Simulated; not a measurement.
# Rb$_{2}$O under pressure: fit and missing row

Rb$_{2}$O, Fm-3m, a = 6.869 Å. The program: PBE, PAW, 420 eV, Γ-centred 8×8×8 mesh on 3 atoms, Gaussian smearing 0.02 eV; no spin polarisation. Cell and atoms are relaxed at each pressure, and no other structure is tried, so the rows at high pressure may lie past a change of phase.

```
V (Å³/atom) P (GPa)
          ?    90.00
     15.165    50.00
     17.788    25.00
     20.465    11.99
     23.723     3.98
     25.940     1.01
     27.004     0.01
     28.274    -0.93
```

Task: Take V0 = 27.004 Å³/atom, count pressures from its P0 = 0.01 GPa, fit the third-order Birch–Murnaghan form to the other rows, and predict the missing volume.

Result: With the Eulerian strain f = ½[(V0/V)^(2/3) − 1] and y = (P − P0)/[3f(1 + 2f)^(5/2)], the form is the line y = B0 + 1.5 B0 (B0′ − 4) f. Rows (f, y): 0.23456, 27.16; 0.16045, 25.89; 0.10152, 24.78; 0.04510, 23.64; 0.01358, 22.96; -0.01509, 22.42. Means f = 0.09002, y = 24.475; Σ(Δf)² = 0.04489, ΣΔfΔy = 0.8606; the slope is their ratio. y = 22.75 + 19.17 f GPa, so B0 = 22.8 GPa and B0′ = 4 + 2 × (19.17)/(3 × 22.75) = 4.56. P = 90.00 GPa is met at f = 0.31137 (y = 28.719), so V = V0 (1 + 2f)^(−3/2) = 13.063 Å³/atom. The run gave 13.016 Å³/atom, so the fit is 0.047 Å³/atom too high, 0.31 % of the span of the series, against an rms of 0.008 Å³/atom on the fitted rows. The row lies outside the fitted range. The points of y bend away from a line: a fourth-order term fitted to them gives P = 90.20 GPa at this row's volume (the line 91.24, the run 90.00).

Time and hardware: 15 of the runs behind this (inputs of 3 atoms) needed 3.4 to 16 s of wall time each (median 6.4 s), on 1 to 4 threads of Arm Neoverse V1 (where recorded). For example: PBE cell relaxation, 4.8 s on 4 threads. Some hosts were shared, and the program was a development build.
